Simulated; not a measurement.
A run of the program is set up as follows.

Contents of input.yaml:

```yaml
crystal:
  lattice:
    - [4.01245, 0.0, 0.0]
    - [0.0, 4.01245, 0.0]
    - [0.0, 0.0, 4.01245]
  atoms:
    - { symbol: Sc, position: [0.0, 0.0, 0.0] }
    - { symbol: F, position: [0.0, 0.0, 0.5] }
    - { symbol: F, position: [0.0, 0.5, 0.0] }
    - { symbol: F, position: [0.5, 0.0, 0.0] }
hamiltonian:
  xc: revpbe
  pseudopotentials: { kind: paw }
kpoints:
  mp_grid: { grid: [7, 7, 7] }
scf:
  occupations: { method: fermi_dirac, width: 0.05 }
output:
  forces: true
  stress: true
  eigenvalues: true
relax:
  f_tol: 0.01
  max_steps: 40
  cell: { stress_tol: 0.05 }
```

Potentials or basis: built-in PAW.

Launch:

```sh
$ dft run input.yaml --threads 2 --pin off --max-ram 5632MiB --backend cpu --events-out ev --progress --plain --runs-dir out
```

Question: Estimate the band gap on the k mesh.

Answer: 6.08 eV, indirect (least direct gap 6.56 eV).

Question: Predict the space group after relaxing (to 0.05 Å).

Answer: Pm-3m (No. 221).

Question: Predict the relaxed volume.

Answer: 17.18 Å³/atom.

Question: Estimate the relaxed cell.

Answer: a = 4.096 Å, b = 4.096 Å, c = 4.096 Å, α = 90.00°, β = 90.00°, γ = 90.00°.

Step by step:
```csv
step,energy change (eV),largest force (eV/Å),volume (Å³)
1,0.0000,0.0000,64.60
2,-0.0534,0.0000,67.21
3,-0.0562,0.0000,68.28
4,-0.0560,0.0000,68.35
5,-0.0724,0.0000,68.35
6,-0.0720,0.0000,68.70
7,-0.0719,0.0000,68.74
8,-0.0729,0.0000,68.74
```

Caveat: odd divisions of the mesh miss points on the zone boundary, where band edges often lie, so the gap on the mesh can be too wide; the plane-wave basis is chosen anew once the cell has moved, so the energies of steps on either side of that aren't comparable; the pressure holds a Pulay correction of +0.5 GPa for the finite cutoff; the PAW data sets come from PBE, with cores solved anew for the run's functional, which leaves a small shift of forces and pressure. A hybrid or GW would open this gap; revPBE tends to underestimate it.

Time and hardware: the revPBE cell relaxation behind this (4 atoms in its input) took 7.9 s (wall time) on 2 threads of Intel Xeon at 2.7 GHz, with a peak memory of 0.37 GiB. The host was shared, and the program was a development build.
